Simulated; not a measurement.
The system is YSb.

```
CELL_PARAMETERS angstrom
0.00000 3.09500 3.09500
3.09500 0.00000 3.09500
3.09500 3.09500 0.00000
ATOMIC_POSITIONS crystal
Sb 0.00000 0.00000 0.00000
Y 0.50000 0.50000 0.50000
```

- Program: an electronic-structure code
- Task: single point
- Functional: PBE
- Potentials or basis: all-electron LAPW, scalar-relativistic
- Cutoff: 183 eV (chosen from the basis error)
- Basis error allowed: 0.001 eV/atom
- k mesh: 8 × 8 × 8
- Occupations: fermi-dirac, width 0.05 eV
- Spin: no spin polarisation

On this cell: pressure 0.5 GPa; largest force zero by symmetry; band gap on the k mesh none (metal or under the smearing width).

The same run follows on a disturbed copy (atoms moved at random, drawn with an rms of 0.05 Å):

```
Sb Y
1.0
     0.00000    3.09500    3.09500
     3.09500    0.00000    3.09500
     3.09500    3.09500    0.00000
Sb Y
1 1
Direct
  0.99456 0.00094 0.99519
  0.50423 0.49907 0.50558
```

Task: What does the disturbed cell give?

Result: The energy (extrapolated to zero smearing) moves by +6.3 meV/atom; pressure 0.6 GPa; largest force 0.354 eV/Å; band gap on the k mesh none (metal or under the smearing width).

Forces on the atoms (eV/Å):
```
Sb   0.129  0.308  0.118
Y   -0.129 -0.308 -0.118
```

Stress tensor (GPa, compression positive):
```
 0.49 -0.05 -0.02
-0.05  0.73 -0.05
-0.02 -0.05  0.48
```

Cost: of two timed runs behind this (PBE single point; inputs of 2 atoms), the shorter took 6.7 s of wall time and the longer 79 s, on one thread of Intel Xeon Platinum 8375C (Ice Lake). Launch command: `dft run input.yaml --threads 1 --pin off --max-ram 2560MiB --backend cpu --events-out ev --progress --plain --runs-dir out`. The hosts were shared with other jobs. The program was a development build.
